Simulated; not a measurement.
The system is NiPt.

```
Pt Ni
1.0
     1.35360    0.78150    4.22965
    -1.35360    0.78150    4.22965
     0.00000   -1.56300    4.22965
Pt Ni
1 1
Direct
  0.50000 0.50000 0.50000
  0.00000 0.00000 0.00000
```

The cell comes from a database or a generator and needn't be the stable form of this composition.

Base run:

| Item | Value |
| --- | --- |
| Program | unnamed code |
| Functional | PBE |
| Potentials or basis | built-in PAW |
| Cutoff | 420 eV (not typed: the program's choice for these potentials) |
| k mesh | 10 × 10 × 10 |
| Occupations | fermi-dirac, width 0.05 eV |
| Spin | collinear spin, ferromagnetic start |
| Starting moments | [0.0, 0.8] μB |
| Fixed moment | 0.8 μB |

Its results: pressure 2.4 GPa; site moments Pt +0.14; Ni +0.71 μB.

Question: After a change of settings the same cell gave: pressure 1.5 GPa; site moments Pt +0.00; Ni +0.21 μB. Which change was it?
A. fixed moment from 0.8 μB to 0.2 μB; moments at the start from [0.0, 0.8] to [0.0, 0.2]
B. fixed moment from 0.8 μB to 1.2 μB; moments at the start from [0.0, 0.8] to [0.0, 1.2]
C. fixed moment from 0.8 μB to 2 μB; moments at the start from [0.0, 0.8] to [0.0, 2.0]
D. fixed moment from 0.8 μB to 1.5 μB; moments at the start from [0.0, 0.8] to [0.0, 1.5]

Answer: A.

Caveats: the total moment is fixed, so each spin has its own Fermi level; the thresholds are loose for stress.

Time and hardware: 7 timed runs behind this (PBE single point; inputs of 2 atoms) took 5.1 to 7.2 s of wall time each (median 5.8 s), on 2 threads of Arm Neoverse V2. Launch command: `dft run input.yaml --threads 2 --pin off --max-ram 5632MiB --backend cpu --events-out ev --progress --plain --runs-dir out`. The hosts were shared, so the times are rough. The program was a development build.
